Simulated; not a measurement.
LiH (Fm-3m) from a database of computed structures (r2SCAN geometry), in the program:

```
CELL_PARAMETERS angstrom
0.00000 2.00355 2.00355
2.00355 0.00000 2.00355
2.00355 2.00355 0.00000
ATOMIC_POSITIONS crystal
Li 0.00000 0.00000 0.00000
H 0.50000 0.50000 0.50000
```

G0W0@PBE with 119 empty bands, a screening cutoff of 220 eV and an 8×8×8 mesh (PAW, contour deformation) gives 4.886 eV over the mesh points, from a PBE gap of 2.984 eV; it sums over 121 bands with 113 plane waves in the screening and a wave cutoff of 420 eV. G0W0 values are finite-basis, finite-mesh values. Calculated for a static, non-magnetic cell.

(1) Estimate the gap with starting point PBE0.

(2) Another run gave a Kohn-Sham gap of 2.984 eV and a G0W0 gap of 4.786 eV, summing over 50 bands with 59 plane waves in the screening and a wave cutoff of 420 eV. What was changed?

(3) Another run gave a Kohn-Sham gap of 2.984 eV and a G0W0 gap of 4.914 eV, summing over 220 bands with 181 plane waves in the screening and a wave cutoff of 420 eV. What was changed?

Results:

(1) 5.739 eV (+0.853 eV), from a Kohn-Sham gap of 4.659 eV.

(2) Empty bands 48, screening cutoff 120 eV. The counts of bands and plane waves show it.

(3) Empty bands 218, screening cutoff 300 eV. The counts of bands and plane waves show it.

Run times: 4 timed runs behind this (inputs of 2 atoms) took 19 s to 2.2 min of wall time each, on one NVIDIA H100 GPU, with 2 threads of AMD EPYC 7R13 (Zen 3). The hosts were shared with other jobs. The program was a development build.
